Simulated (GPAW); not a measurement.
Set up this calculation in GPAW 26.7.0, as an ASE script.

```
Task                : relaxation of cell and atoms
Functional          : PBEsol
Dispersion          : D3(BJ)
Potentials or basis : PAW data sets generated in the run's folder for this functional
Cutoff              : 600 eV
Basis               : pw
k mesh              : 5 × 5 × 3
Occupations         : fermi-dirac, width 0.05 eV
Spin                : no spin polarisation
Maxiter             : 150
Optimizer           : BFGS
Fmax                : 0.02 eV/Å
Max steps           : 40
```

The structure of CdS (Greenockite) lies in CdS.cif:

```cif
data_CdS
_cell_length_a 4.15000000
_cell_length_b 4.15000000
_cell_length_c 6.73700000
_cell_angle_alpha 90.00000000
_cell_angle_beta 90.00000000
_cell_angle_gamma 120.00000000
_space_group_name_H-M_alt 'P6_3mc'
_space_group_name_Hall 'P 6c -2c'
_space_group_IT_number 186
loop_
_space_group_symop_operation_xyz
'x,y,z'
'x-y,x,z+1/2'
'-y,x-y,z'
'-x,-y,z+1/2'
'-x+y,-x,z'
'y,-x+y,z+1/2'
'y,x,z+1/2'
'x,x-y,z'
'x-y,-y,z+1/2'
'-y,-x,z'
'-x,-x+y,z+1/2'
'-x+y,y,z'
loop_
_atom_site_label
_atom_site_type_symbol
_atom_site_symmetry_multiplicity
_atom_site_Wyckoff_symbol
_atom_site_fract_x
_atom_site_fract_y
_atom_site_fract_z
_atom_site_occupancy
Cd1 Cd 2 b 0.6666666667 0.3333333333 0.5000000000 1
S1 S 2 b 0.6666666667 0.3333333333 0.8750000000 1
```

These files were run (other wordings do the same):

run.py

```python
from ase.calculators.mixing import SumCalculator
from ase.filters import FrechetCellFilter
from ase.io import read, write
from ase.optimize import BFGS
from dftd3.ase import DFTD3
from gpaw import GPAW, PW, setup_paths

setup_paths.insert(0, '.')

atoms = read('CdS.cif')

calc = GPAW(mode=PW(600),
            xc='PBEsol',
            kpts={'size': (5, 5, 3), 'gamma': True},
            occupations={'name': 'fermi-dirac', 'width': 0.05},
            nbands=31,
            convergence={'density': 1e-05, 'energy': 1e-05},
            maxiter=150,
            txt='gpaw.txt')
atoms.calc = SumCalculator([calc, DFTD3(method='pbesol', damping='d3bj')])
opt = BFGS(FrechetCellFilter(atoms), trajectory='relax.traj', logfile='-')
done = opt.run(fmax=0.02, steps=40)
calc.write('gs.gpw')
write('result.traj', atoms)
print('Converged:', done)
print('Cell:', atoms.cell.cellpar().round(4))
print('Volume:', round(atoms.get_volume(), 4))
print(atoms.get_scaled_positions().round(5))
```

Potentials or basis: PAW data sets generated in the run's folder for this functional, pw.

The run is started by

```console
$ gpaw-setup -f PBEsol Cd S
$ OMP_NUM_THREADS=1 python run.py
```

Results of the run:

```
Relaxed volume                         : 23.94 Å³/atom
Relaxed cell                           : a = 4.082 Å, b = 4.082 Å, c = 6.639 Å, α = 90.00°, β = 90.00°, γ = 120.00°
Space group after relaxing (to 0.05 Å) : P6_3mc (No. 186)
Energy gained by relaxing              : 11.0 meV/atom
Ionic steps                            : 6
Pressure after relaxing                : 0.0 GPa
Band gap on the k mesh                 : 1.14 eV, direct
Dispersion energy per atom             : -0.281 eV
```

Caveat: the real-space grid changes only in steps as the cell moves.

Run time: 3.4 min on 1 thread of Arm Neoverse N1, with other jobs on the host, peak memory 0.24 GiB.
